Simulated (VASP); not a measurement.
A run of VASP 6.6.1 is set up as follows.

INCAR

```
SYSTEM = CsAu
PREC = Accurate
ENCUT = 520
EDIFF = 1E-6
ISMEAR = 0
SIGMA = 0.05
LREAL = .False.
LASPH = .True.
NELM = 100
ALGO = Fast
ISIF = 2
LWAVE = .False.
LCHARG = .True.
LDIPOL = .True.
IDIPOL = 3
DIPOL = 0.5 0.5 0.500
GGA = PS
LELF = .True.
LVHAR = .True.
LVACPOTAV = .True.
NBANDS = 50
```

File KPOINTS:

```
Automatic mesh
0
Gamma
  7 5 1
  0 0 0
```

The input POSCAR:

```
CsAu
1.0
    4.1641749362      0.0000000000      0.0000000000
    0.0000000000      5.8890326708      0.0000000000
    0.0000000000      0.0000000000     18.8335490063
Cs Au
4 4
Direct
    0.5000000000      0.0000000000      0.2654836854
    0.5000000000      0.5000000000      0.4218278951
    0.5000000000      0.0000000000      0.5781721049
    0.5000000000      0.5000000000      0.7345163146
    0.0000000000      0.5000000000      0.2654836854
    0.0000000000      0.0000000000      0.4218278951
    0.0000000000      0.5000000000      0.5781721049
    0.0000000000      0.0000000000      0.7345163146
```

Potentials or basis: VASP PAW PBE potentials, release 64 (Cs_sv, Au).

Run with:

```console
$ cat potpaw_PBE.64/Cs_sv/POTCAR potpaw_PBE.64/Au/POTCAR > POTCAR
$ mpirun -np 1 vasp_std > vasp.out
```

Task: Predict the ionisation potential of the upper face.

Result: 4.11 eV.

Task: What does it give for the band gap on the k mesh?

Result: 1.57 eV, indirect (least direct gap 1.76 eV).

Task: What does it give for the largest force?

Result: 0.098 eV/Å.

Forces in eV/Å, atoms in the order of the input:
```
Cs   0.000  0.000 -0.047
Cs   0.000  0.000 -0.036
Cs   0.000  0.000  0.036
Cs   0.000  0.000  0.047
Au   0.000  0.000  0.098
Au   0.000  0.000 -0.039
Au   0.000  0.000  0.039
Au   0.000  0.000 -0.098
```

Caveat: the PAW data sets were made with another functional, which shifts forces and pressure a little; spin-orbit coupling is left out, which moves the levels of the heavy elements. As with any semilocal functional, this PBEsol gap is likely too small.

The PBEsol single point behind this (8 atoms in its input) took 3.5 min of wall time on one MPI rank of Intel Xeon 6975P-C (Granite Rapids). The host was shared with other jobs.
